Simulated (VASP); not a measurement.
# A VASP 6.6.1 single-point calculation on AgBr

INCAR

```
LDAU = .TRUE.
LCHARG = .FALSE.
LMAXMIX = 4
LDAUJ = 0 0
ISYM = 3
LWAVE = .FALSE.
NELM = 69
IBRION = -1
LDAUL = 2 -1
ISIF = 2
ISMEAR = -1
LDAUU = 4.0 0
SIGMA = 0.02
GGA = PE
ENCUT = 520
PREC = Medium
NBANDS = 16
LREAL = .FALSE.
NSW = 0
EDIFF = 1E-7
LASPH = .TRUE.
LDAUTYPE = 2
```

KPOINTS

```
KPOINTS created by Atomic Simulation Environment
0
Gamma
8 8 8
0 0 0
```

POSCAR

```
Ag Br
 1.0000000000000000
     0.0000000000000000    2.8927623001081866    2.8927623001081866
     2.8927623001081866    0.0000000000000000    2.8927623001081866
     2.8927623001081866    2.8927623001081866   -0.0000000000000000
 Ag  Br
   1   1
Cartesian
 -0.0000000000000000 -0.0000000000000000  0.0000000000000000
  2.8927623001081866  2.8927623001081866  2.8927623001081866
```

The recommended PBE PAW datasets give the neutral cell 18 valence electrons.

Command

```
mpirun -np 1 vasp_std
```

Predict the outcome of this run.

VASP stopped with an error.

OSZICAR

```
N       E                     dE             d eps       ncg     rms          rms(c)
DAV:   1     0.984676049857E+02    0.98468E+02   -0.84682E+03   944   0.997E+02
DAV:   2    -0.635128172180E+00   -0.99103E+02   -0.92409E+02  1200   0.215E+02
DAV:   3    -0.401310982164E+01   -0.33780E+01   -0.33735E+01  1072   0.413E+01
DAV:   4    -0.403061851740E+01   -0.17509E-01   -0.17508E-01  1216   0.324E+00
DAV:   5    -0.403079270210E+01   -0.17418E-03   -0.17418E-03  1096   0.308E-01
```

Standard output (part)

```
POSCAR found type information on POSCAR AgBr
 POSCAR found :  2 types and       2 ions
 LDA part: xc-table for (Slater+PW92), standard interpolation
 POSCAR, INCAR and KPOINTS ok, starting setup
 WAVECAR not read
 entering main loop
|                     _     ____    _    _    _____     _                     |
|                    | |   | |_) | | |  | | | |  __    | |                    |
|                    |_|   |  _ <  | |  | | | | |_ |   |_|                    |
|                     _    | |_) | | |__| | | |__| |    _                     |
|     internal error in CHECK_FULL_KPOINTS: KPOINTS_FULL not properly         |
|     initialised                                                             |
|     If you are not a developer, you should not encounter this problem.      |
|     Please submit a bug report.                                             |
```

The VASP run behind this (2 atoms in its input) lasted 5.3 s of wall time on one MPI rank of Intel Xeon Platinum 8488C. The host was shared, so the time is rough.
